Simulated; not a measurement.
N in its lowest state found on the top face of a (001) slab of VO2 (Pnnm (No. 58)), 12 planes, outer planes O (top) and O (bottom); 1 a cell of 13.01 Å², its atoms last:

```xyz
13
Lattice="2.8383 0.0000 0.0000 0.0000 4.5824 0.0000 0.0000 0.0000 27.7096" Properties=species:S:1:pos:R:3 pbc="T T T"
O     1.4192    0.9177    8.5000
V     0.0000    0.0005    9.4161
O     1.4192    3.6656   10.3322
O     0.0000    1.3744   10.7925
V     1.4192    2.2919   11.7086
O     0.0000    3.2093   12.6247
O     1.4192    0.9603   13.0963
V     0.0000    0.1130   14.1871
O     1.4192    3.7566   14.7947
O     0.0000    1.2872   15.4471
V     1.4192    2.0782   16.8166
O     0.0000    3.0280   17.3191
N     1.4192    5.4338   17.9150
```

The calculation used DFT PBE, scalar-relativistic, plane waves, PAW. Settings: cutoff 420 eV, Γ-centred mesh 10×6×1 on the computed 13-atom cell, Gaussian smearing of 0.10 eV; collinear spin from starting moments 0 0.92 0 0 1.05 0 0 1.12 0 0 0.54 0 3 μB. The cell repeats along c with a dipole correction in the vacuum.

The clean top face has a work function of 5.75 eV. Adsorption changes the slab's dipole along +c by Δp = -0.1657 e·Å a cell (-0.80 D an adsorbate).

Task: What change of work function does the Helmholtz equation give?

Result: A sheet of dipoles makes a step in an electron's potential energy of −e·Δp/(ε0·A), and e/ε0 = 180.95 eV·Å for Δp in e·Å: −180.95 × (-0.1657)/13.01 = +2.30 eV. This is the change of φ(top) − φ(bottom). If the bottom face is unmoved, φ(top) becomes 8.06 eV.

Task: How does that compare with the calculation?

Result: φ(top) changes by +2.31 eV and φ(bottom) by +0.01 eV, so their difference changes by +2.30 eV. The bottom face hardly moves.

Task: What does the sign say about the electrons?

Result: The change of dipole points into the surface (negative end outward), so the work function rises. Electrons gather on the vacuum side. Δp also holds the adsorbate's own dipole and the moves of the surface atoms, so it isn't a charge transfer alone.

Moments started parallel, and an antiferromagnetic order may lie lower. Semilocal functionals without U can misjudge the magnetic state of such a slab.

The reference crystal is a form of VO2, which isn't its usual structure.

Wall times, where recorded: PBE single point, 44 s on one thread; PBE cell relaxation (6 atoms), 2.4 min on 2 threads; PBE relaxation (3 runs, 12 to 13 atoms), 4.9 to 7.7 min each on 2 threads. They ran on AMD EPYC 9R45 (Zen 5) or Arm Neoverse V1 (where recorded). Launch command of the longest: `dft run input.yaml --threads 2 --pin off --max-ram 5120MiB --backend cpu --events-out ev --progress --plain --runs-dir out`. The times give a sense of scale, and aren't a controlled comparison. Some hosts were shared, so the times are rough. The program was a development build.
